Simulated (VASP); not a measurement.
Write the native input for VASP 6.6.1 that does the following.

* Task: single point
* Functional: PBE
* Potentials or basis: VASP PAW PBE potentials, release 64 (Cs_sv_GW, H_GW)
* Cutoff: 400 eV
* k mesh: 4 × 4 × 4
* Occupations: gaussian, width 0.02 eV
* Spin: no spin polarisation
* Further INCAR settings: ALGO = Normal; EDIFF = 1e-06; NBANDS = 12

The structure of CsH lies in POSCAR:

```
CsH
1.0
    0.0000000000      3.1880000000      3.1880000000
    3.1880000000      0.0000000000      3.1880000000
    3.1880000000      3.1880000000      0.0000000000
Cs H
1 1
Direct
    0.0000000000      0.0000000000      0.0000000000
    0.5000000000      0.5000000000      0.5000000000
```

These files were run (other wordings do the same):

INCAR

```
SYSTEM = CsH
ALGO = Normal ; EDIFF = 1E-6
ENCUT = 400 ; GGA = PE
ISIF = 2 ; ISMEAR = 0
LASPH = .True. ; LCHARG = .False.
LREAL = .False. ; LWAVE = .False.
NBANDS = 12 ; NELM = 100
PREC = Accurate ; SIGMA = 0.02
```

KPOINTS

```
k-points
0
Gamma
  4 4 4
  0 0 0
```

Potentials or basis: VASP PAW PBE potentials, release 64 (Cs_sv_GW, H_GW).

Launch:

```bash
$ cat potpaw_PBE.64/Cs_sv_GW/POTCAR potpaw_PBE.64/H_GW/POTCAR > POTCAR
$ mpirun -np 1 vasp_std > vasp.out
```

Results of the run:

```
Pressure               : -0.1 GPa
Band gap on the k mesh : 2.32 eV, direct
```

Caveat: the k mesh is coarse (spacing up to 0.43 Å⁻¹), so the values aren't converged; spin-orbit coupling is left out, which moves the levels of the heavy elements.

Wall time 7.6 s on 1 thread of Intel(R) Xeon(R) Platinum 8488C (Sapphire Rapids), with other jobs on the host, peak memory 0.17 GiB.
